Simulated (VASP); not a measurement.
Write the native input for VASP 6.6.1 that does the following.

| Item | Value |
| --- | --- |
| Task | single point |
| Functional | PBE |
| Potentials or basis | VASP PAW PBE potentials, release 64 (Se_GW, Be_GW) |
| Cutoff | 500 eV |
| k mesh | 5 × 5 × 5 |
| Occupations | gaussian, width 0.02 eV |
| Spin | no spin polarisation |
| Further INCAR settings | ALGO = Normal; EDIFF = 1e-06 |

The structure of BeSe lies in POSCAR:

```
BeSe
1.0
    0.0000000000      2.5350000000      2.5350000000
    2.5350000000      0.0000000000      2.5350000000
    2.5350000000      2.5350000000      0.0000000000
Se Be
1 1
Direct
    0.7500000000      0.7500000000      0.7500000000
    0.0000000000      0.0000000000      0.0000000000
```

These files were run (other wordings do the same):

INCAR

```
PREC = Accurate
ENCUT = 500
EDIFF = 1E-6
ISMEAR = 0
SIGMA = 0.02
LREAL = False
LASPH = True
NELM = 80
ALGO = Normal
ISIF = 2
LWAVE = False
LCHARG = False
GGA = PE
```

KPOINTS

```
regular mesh
0
Gamma
  5 5 5
```

Potentials or basis: VASP PAW PBE potentials, release 64 (Se_GW, Be_GW).

Launch:

```sh
$ cat potpaw_PBE.64/Se_GW/POTCAR potpaw_PBE.64/Be_GW/POTCAR > POTCAR
$ mpirun -np 1 vasp_std > vasp.out
```

It gave:

- Pressure: 5.8 GPa
- Band gap on the k mesh: 2.77 eV, indirect (least direct gap 4.67 eV)

Caveat: the k mesh is coarse (spacing up to 0.43 Å⁻¹), so the values aren't converged; an odd mesh through Γ misses points on the zone boundary, where band edges often lie.

Wall time 4.1 s on 1 thread of Intel(R) Xeon(R) 6975P-C (Granite Rapids) (shared host), peak memory 0.15 GiB.
